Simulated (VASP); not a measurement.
# Sulfides: band structure

revPBE, VASP 6.6.1. ENCUT (eV): 520. Cutoff, mesh and other numerical settings are chosen for each system.

| System | Space group |
|---|---|
| MoS₂ | P6_3/mmc |
| SnS₂ | P-3m1 |
| HfS₂ | P-3m1 |
| WS₂ | R3m |
| PbS | R3m |

Order these by smallest gap over path and mesh, the largest first.

## Answer

| System | Space group | Smallest gap over path and mesh (eV) |
|---|---|---|
| SnS₂ | P-3m1 | 1.502 |
| HfS₂ | P-3m1 | 1.249 |
| WS₂ | R3m | 1.059 |
| MoS₂ | P6_3/mmc | 0.926 |
| PbS | R3m | 0.530 |

Limits: revPBE gaps are mostly well below measured ones; spin-orbit coupling is left out, which matters most with heavy elements.

## Input for SnS₂ (P-3m1)

INCAR.step1:
```
GGA = RE
ISMEAR = 0
SIGMA = 0.03
LWAVE = False
LCHARG = True
NBANDS = 36
PREC = Accurate
LASPH = True
LREAL = False
ALGO = Normal
EDIFF = 1E-7
NELM = 120
GGA_COMPAT = False
ENCUT = 520
EFERMI = MIDGAP
```

INCAR.step2, as INCAR.step1 but for:
```
- LCHARG = True
+ LCHARG = False
+ ICHARG = 11
```

KPOINTS.step1:
```
Automatic mesh
0
Gamma
  9 9 5
  0 0 0
```

KPOINTS.step2:
```
path GMKGALHA,LM,KH
32
line-mode
reciprocal
 0.0000000000  0.0000000000  0.0000000000  G
 0.5000000000  0.0000000000  0.0000000000  M

 0.5000000000  0.0000000000  0.0000000000  M
 0.3333333333  0.3333333333  0.0000000000  K

 0.3333333333  0.3333333333  0.0000000000  K
 0.0000000000  0.0000000000  0.0000000000  G

 0.0000000000  0.0000000000  0.0000000000  G
 0.0000000000  0.0000000000  0.5000000000  A

 0.0000000000  0.0000000000  0.5000000000  A
[... 3 lines left out ...]
 0.3333333333  0.3333333333  0.5000000000  H

 0.3333333333  0.3333333333  0.5000000000  H
 0.0000000000  0.0000000000  0.5000000000  A

 0.5000000000  0.0000000000  0.5000000000  L
 0.5000000000  0.0000000000  0.0000000000  M

 0.3333333333  0.3333333333  0.0000000000  K
 0.3333333333  0.3333333333  0.5000000000  H
```

POSCAR:
```
SnS2
1.0
    3.6390000000      0.0000000000      0.0000000000
   -1.8195000000      3.1514664444      0.0000000000
    0.0000000000      0.0000000000      5.8680000000
Sn S
1 2
Direct
    0.0000000000      0.0000000000      0.0000000000
    0.6666666667      0.3333333333      0.7500000000
    0.3333333333      0.6666666667      0.2500000000
```

Commands (each step's output is kept before the next begins):
```
cat potpaw_PBE.64/Sn_d/POTCAR potpaw_PBE.64/S/POTCAR > POTCAR
cp INCAR.step1 INCAR
cp KPOINTS.step1 KPOINTS
mpirun -np 1 vasp_std > vasp.out
cp INCAR.step2 INCAR
cp KPOINTS.step2 KPOINTS
mpirun -np 1 vasp_std > vasp.out
```

Run times: 5 timed runs behind this (revPBE band structure; inputs of 2 to 6 atoms) took 2 to 9.2 min of wall time each (median 5.1 min), on one MPI rank of Intel Xeon 6975P-C (Granite Rapids) or Intel Xeon Platinum 8559C (Emerald Rapids). The hosts were shared with other jobs.
